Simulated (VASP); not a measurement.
PbAu2:

```
Pb Au
1.0
     0.00000    3.96350    3.96350
     3.96350    0.00000    3.96350
     3.96350    3.96350    0.00000
Pb Au
2 4
Direct
  0.75000 0.75000 0.75000
  0.50000 0.50000 0.50000
  0.12500 0.62500 0.12500
  0.12500 0.12500 0.62500
  0.62500 0.12500 0.12500
  0.12500 0.12500 0.12500
```

- Program: VASP 6.6.1
- Task: relaxation of cell and atoms
- Functional: BLYP
- Dispersion: D4
- Potentials or basis: VASP PAW PBE potentials, release 64 (Pb_d, Au)
- Cutoff: 600 eV
- k mesh: 6 × 6 × 6
- Occupations: fermi-dirac, width 0.05 eV
- Spin: no spin polarisation

At the start: pressure 7.7 GPa; volume 20.75 Å³/atom.

Q: How do energy, volume and symmetry change on relaxing?

A: Over 3 steps the energy falls by 36.0 meV/atom and the volume is 22.39 Å³/atom (+7.9 %); space group Fd-3m (No. 227, to 0.05 Å).

The path:
```csv
step,energy change (eV),largest force (eV/Å),pressure (GPa),volume (Å³)
1,0.0000,0.0000,7.69,124.53
2,-0.0732,0.0000,-4.70,143.37
3,-0.2162,0.0000,-0.07,134.32
```

Final structure:
```
Pb Au
1.0
     0.00000    4.06478    4.06478
     4.06478    0.00000    4.06478
     4.06478    4.06478    0.00000
Pb Au
2 4
Direct
  0.75000 0.75000 0.75000
  0.50000 0.50000 0.50000
  0.12500 0.62500 0.12500
  0.12500 0.12500 0.62500
  0.62500 0.12500 0.12500
  0.12500 0.12500 0.12500
```

Caveat: the PAW data sets were made with another functional, which shifts forces and pressure a little.

The BLYP+D4 cell relaxation behind this (6 atoms in its input) needed 6.4 min of wall time on one MPI rank of Intel Xeon Platinum 8375C (Ice Lake). Launch command: `mpirun -np 1 vasp_std > vasp.out`. The host was shared with other jobs, which can slow a run.
